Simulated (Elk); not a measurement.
Compton profiles of InRh (Pm-3m)

```
In Rh
1.0
     3.19600    0.00000    0.00000
     0.00000    3.19600    0.00000
     0.00000    0.00000    3.19600
In Rh
1 1
Direct
  0.50000 0.50000 0.50000
  0.00000 0.00000 0.00000
```

Computed, not measured; unless marked otherwise by PBEsol, all-electron APW+lo in Elk 11.2.3 with local patches, scalar-relativistic. k mesh 8×8×8, Fermi-Dirac smearing of 0.027 eV, RKmax 7.5. Cell and positions are as listed in the database, not relaxed.

The momentum density of the 36 electrons in bands (cores left out) is summed up to 8 bohr⁻¹ and integrated over planes: J(p) = ∬ ρ(p) d²p⊥, in electrons a cell per bohr⁻¹, impulse approximation, no correlation correction.

Question: What are the directional profiles (Cartesian directions)?

Answer: 

```
p (bohr⁻¹)  J[100]  J[110]  J[111]
      0.00  10.913  10.929  11.143
      0.25  10.716  10.761  10.683
      0.50   9.817   9.832   9.767
      0.75   8.334   8.365   8.331
      1.00   7.248   7.045   7.118
      1.25   6.020   5.964   6.068
      1.50   4.784   4.856   4.849
      1.75   3.728   3.850   3.810
      2.00   3.014   2.964   2.854
      2.25   2.300   2.223   2.242
      2.50   1.672   1.672   1.714
      2.75   1.183   1.224   1.254
      3.00   0.881   0.879   0.896
      3.25   0.647   0.646   0.619
      3.50   0.469   0.471   0.462
      3.75   0.345   0.346   0.348
      4.00   0.261   0.263   0.267
```

Question: How many electrons have |p| along the first direction under 4 bohr⁻¹?

Answer: Twice the area under J[100] is 33.37 (the cutoff trims the planes, and the coarse grid in p adds an error of a per cent or so) of 36; the rest lies at higher momentum, in the tails that orthogonality to the cores and any tightly bound shells give, or beyond the cutoff.

Known limits: this read-out of Elk was held against a second program or published values on a few crystals only; momentum cutoff trims the tails of tight shells; anisotropy of a metal carries mesh noise.

Timing: the Elk run behind this (2 atoms in its input, one SCF iteration) took 49 s of wall time on one thread of Arm Neoverse V2. Command: `OMP_NUM_THREADS=1 elk`. The host was shared, so the time is rough.
